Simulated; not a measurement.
TiP, 4 atoms in the cell. It takes space group P6_3/mmc (No. 194, hexagonal). The conventional cell has a = 4.234 Å, b = 4.234 Å, c = 4.871 Å, α = 90.00°, β = 90.00°, γ = 120.00°. Ti (site symmetry -6m2) has 5 P at 2.44 Å as nearest neighbours. P (site symmetry -6m2) is surrounded by 5 Ti at 2.44 Å. The cell comes from a database or a generator and needn't be the stable form of this composition.

- Program: an electronic-structure code
- Task: single point
- Functional: PBE0
- Potentials or basis: built-in PAW
- Cutoff: 420 eV (not typed: the program's choice for these potentials)
- k mesh: 4 × 4 × 3
- Occupations: fermi-dirac, width 0.05 eV
- Spin: no spin polarisation

Potentials or basis: built-in PAW.

The run is started by

```sh
$ dft run input.yaml --threads 2 --pin off --max-ram 5632MiB --backend cpu --events-out ev --progress --plain --runs-dir out
```

Hardware: 2 threads of Arm Neoverse V1 (shared host).

Question: Estimate the wall time of this run.

Answer: Wall time 27 s on 2 threads of Arm Neoverse V1, on a shared host, peak memory 0.84 GiB. Counts: scf iterations 51, plane waves 1475, k points 8, bands 21.
